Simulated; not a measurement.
## Na2SO4: field gradients at two levels of theory

Cell: a Materials Project structure (computed, not necessarily an observed phase), atoms as given.

Space group Fddd:1 (No. 70); a = 5.8222, b = 9.6964, c = 12.2040 Å.

```
site  Wyckoff  site symmetry       x       y       z
  Na      16f            .2.  0.5000  0.8152  0.5000
   S       8b            222  0.5000  0.5000  0.5000
   O      32h              1  0.8965  0.8401  0.8184
```

One atom of each set is listed; the run and its k-mesh use a cell of 14 atoms with edges of 7.79, 6.76, 5.66 Å.

First run. The numbers come from a DFT calculation (PBE, plane waves and PAW, scalar-relativistic, 420 eV cutoff, Γ-centred 5×5×5 k-points, Fermi–Dirac smearing 0.02 eV).

```
site  V_zz (10²¹ V/m²)     η
  Na             -1.19  0.57
   S              0.32  0.50
   O             12.91  0.11
```

Second run. The same atoms and settings, except that the functional is r2SCAN and the cutoff is 500 eV.

Problem. Given the first result, estimate the second.

Solution. 

```json
{"site": "Na", "V_zz": "-1.23", "η": "0.59", "change of V_zz": "-0.04"}
{"site": "S", "V_zz": "0.35", "η": "0.27", "change of V_zz": "+0.03"}
{"site": "O", "V_zz": "13.33", "η": "0.10", "change of V_zz": "+0.42"}
```

The largest change of V_zz is on O, from 12.91 to 13.33. In per cent, |V_zz| changes by +4 on Na, +3 on O (all sites that start above 0.5). Where |V_zz| stays above 0.1, η moves most on S, from 0.50 to 0.27.

For the first run: At this cell the PBE pressure is 6 GPa, so with PBE the cell would grow if it were relaxed. The entry's cell may itself be off. The largest force is 0.9 eV/Å, so the atoms aren't at the calculated equilibrium and relaxing them would move these values.

Of two timed runs behind this (inputs of 14 atoms), the shorter took 24 s of wall time and the longer 65 s, on one thread of Arm Neoverse V1. Launch command: `dft run input.yaml --threads 1 --pin off --max-ram 2560MiB --backend cpu --events-out ev --progress --plain --runs-dir out`. The hosts were shared, so the times are rough. The program was a development build.
